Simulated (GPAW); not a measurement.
Runs of GPAW 26.7.0 on C. Symmetry: P6_3/mmc, No. 194, hexagonal system. Conventional cell: a = 2.522 Å, b = 2.522 Å, c = 8.237 Å, α = 90.00°, β = 90.00°, γ = 120.00°. Around C (site symmetry 3m) lie 4 C at 1.54 Å. Around C (site symmetry 3m) lie 4 C at 1.54 Å. This is a hexagonal form of diamond, not graphite.

```csv
task,level,potentials or basis,cell,cutoff (eV),older calculator (legacy_gpaw),band path,band points,eigensolver,optimizer,grid spacing,gap on the mesh (eV),pressure (GPa),relaxed volume (Å³/atom),largest force (eV/Å)
band structure,optB88-vdW,"GPAW PAW data sets (gpaw-data 1.2.1), pw",as given,800,yes,"GMKGALHA,LM,KH",60,-,-,-,4.62,-,-,0.34
band structure,PBE,"PAW data sets generated in the run's folder for this functional, pw",as given,800,-,"GMKGALHA,LM,KH",100,-,-,-,4.42,(d),-,0.33
band structure,AM05,"PAW data sets generated in the run's folder for this functional, pw",as given,800,-,"GMKGALHA,LM,KH",100,-,-,-,4.29,-6.1,-,0.33
band structure,BLYP,"PAW data sets generated in the run's folder for this functional, pw",as given,800,-,"GMKGALHA,LM,KH",80,davidson,-,-,4.75,(a),-,0.34
relaxation of cell and atoms,rSCAN+D3(BJ),"GPAW PAW data sets (gpaw-data 1.2.1), pw",relaxed,800,-,-,-,-,LBFGS,-,(b),0.2,5.57,0.01
band structure,PBE,"GPAW PAW data sets (gpaw-data 1.2.1), fd",as given,-,-,"GMKGALHA,LM,KH",80,-,-,0.16 Å,4.43,-,-,0.37
relaxation of cell and atoms,revPBE+D3(BJ),"the program's PAW data sets (release 1.2.1) made for this functional, pw",relaxed,800,-,-,-,-,LBFGS,-,4.57,0.2,5.61,0.01
band structure,vdW-DF-cx,"GPAW PAW data sets (gpaw-data 1.2.1), pw",as given,800,-,"GMKGALHA,LM,KH",80,-,-,-,(c),-,-,0.34
relaxation of cell and atoms,AM05,"PAW data sets generated in the run's folder for this functional, pw",relaxed,800,-,-,-,-,BFGS,-,4.46,0.2,5.59,0.01
relaxation of cell and atoms,SOGGA,"PAW data sets generated in the run's folder for this functional, pw",relaxed,800,-,-,-,-,LBFGS,-,4.44,0.2,5.60,0.01
band structure,WC,"PAW data sets generated in the run's folder for this functional, pw",as given,800,-,"GMKGALHA,LM,KH",80,-,-,-,4.32,-4.6,-,0.33
```

Alike in all rows: no spin polarisation; k mesh 7 × 7 × 2; smearing fermi-dirac 0.05 eV; the mesh is coarse, so values aren't converged.

Q: Estimate the missing entries.

A: (a) 11.1; (b) 4.86; (c) 4.38; (d) 1.9.

Caveats: the real-space grid changes only in steps as the cell moves (some runs); an odd mesh through Γ misses points on the zone boundary, where band edges often lie (some runs); the PAW data sets were made with another functional, which shifts forces and pressure a little (some runs); the real-space grid adds noise to forces (some runs).

Not every run made on this cell is shown here.

Timing: 11 timed runs behind this (inputs of 8 atoms) took 43 s to 11 min of wall time each (median 2.2 min), on one thread of various AMD EPYC, Arm Neoverse and Intel Xeon processors. Among them: optB88-vdW band structure, 43 s; SOGGA cell relaxation, 91 s; vdW-DF-cx band structure, 2.2 min; BLYP band structure, 2.2 min; AM05 cell relaxation, 3 min; rSCAN+D3(BJ) cell relaxation, 11 min. This isn't a like-for-like benchmark. The hosts were shared with other jobs, which can slow a run.
